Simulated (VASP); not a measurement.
Runs of VASP 6.6.1 on EuCo2P2. The structure is tetragonal, space group I4/mmm (No. 139). The conventional cell has a = 3.782 Å, b = 3.782 Å, c = 10.870 Å, α = 90.00°, β = 90.00°, γ = 90.00°. Eu (site symmetry 4/mmm) has 8 P at 3.12 Å and 8 Co at 3.31 Å as nearest neighbours. Co (site symmetry -4m2) has 4 P at 2.19 Å as nearest neighbours. P (site symmetry 4mm) has 4 Co at 2.19 Å as nearest neighbours. The cell is a database's computed one.

| potentials or basis | k mesh | cutoff (eV) | gap on the mesh (eV) | pressure (GPa) | moment (μB) | largest force (eV/Å) |
| --- | --- | --- | --- | --- | --- | --- |
| VASP PAW PBE potentials, release 64 (Eu, Co, P) | 12 × 12 × 12 | 700 | none | -1.7 | 8.01 | 0.17 |
| VASP PAW PBE potentials, release 64 (Eu, Co_sv, P) | 12 × 12 × 12 | 600 | none | -2.8 | 8.01 | (a) |
| VASP PAW PBE potentials, release 64 (Eu, Co, P) | 12 × 12 × 12 | 500 | none | -1.7 | 8.01 | 0.17 |
| VASP PAW PBE potentials, release 64 (Eu, Co, P) | 17 × 17 × 17 | 520 | none | -1.7 | 8.00 | 0.17 |

Alike in all rows: task electric field gradients; level PBEsol+U; spin collinear, ferromagnetic start; Eu f U = 6.0 eV; cell as given; smearing fermi-dirac 0.05 eV.

Q: Fill in the values left out.

A: (a) 0.15.

Caveats: the PAW data sets were made with another functional, which shifts forces and pressure a little; spin-orbit coupling is left out, which moves the levels of the heavy elements.

A k mesh can miss the band edges, and the runs leave out spin-orbit coupling on Eu.

A gap of «none» marks a metal or a gap under the smearing width.

The runs don't all hold the same shells in valence.

Cost: 4 timed runs behind this (inputs of 5 atoms) took 68 min to 3 h of wall time each, on one MPI rank of Intel Xeon Platinum 8488C (Sapphire Rapids). Launch command: `mpirun -np 1 vasp_std > vasp.out`. The hosts were shared with other jobs.
